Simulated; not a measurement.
ScCu, DFT, PBE, all-electron LAPW, scalar-relativistic, run on 1 thread of AMD EPYC 7R43 64-Core Processor (Zen 3) on a shared host.

The cell is COD entry 1523972, as deposited and not checked against the literature; nothing was relaxed. The listed cell was then made from it by scaling, straining or moving an atom.

Command: `dft run input.yaml --threads 1 --pin off --max-ram 2048MiB --backend cpu --events-out ev --progress --plain --runs-dir out`

```yaml
crystal:
  lattice:
    - [3.2398410913, 0.0, 0.0]
    - [0.0, 3.2398410913, 0.0]
    - [0.0, 0.0, 3.28856]
  atoms:
    - { symbol: Sc, position: [0.5, 0.5, 0.5] }
    - { symbol: Cu, position: [0.0, 0.0, 0.0] }
kpoints:
  mp_grid: { grid: [11, 11, 11] }
scf:
  occupations: { method: fermi_dirac, width: 0.05 }
hamiltonian:
  xc: pbe
  pseudopotentials: { kind: all_electron, lapw: { basis_error: 0.0005 } }
output:
  forces: true
  stress: true
  eigenvalues: true
```

(1) How large is the problem that the program sets up?

(2) Estimate the wall time and the peak memory.

(3) And the same cell and mesh by PAW (frozen-core files), asked for forces, stress, eigenvalues, efg, on the same hardware?

(4) And the same cell and mesh by all-electron PAW (datasets made for this crystal), asked for forces, stress, eigenvalues, efg, on the same hardware?

## Answers

(1) 126 irreducible k-points, 305 plane waves at Γ, 19 bands.

(2) 39 s of wall time for 11 SCF iterations, with a peak of 0.52 GiB. Times on shared machines scatter by tens of per cent.

(3) 5.5 s, peak memory 0.46 GiB.

(4) 24 s, peak memory 0.59 GiB.
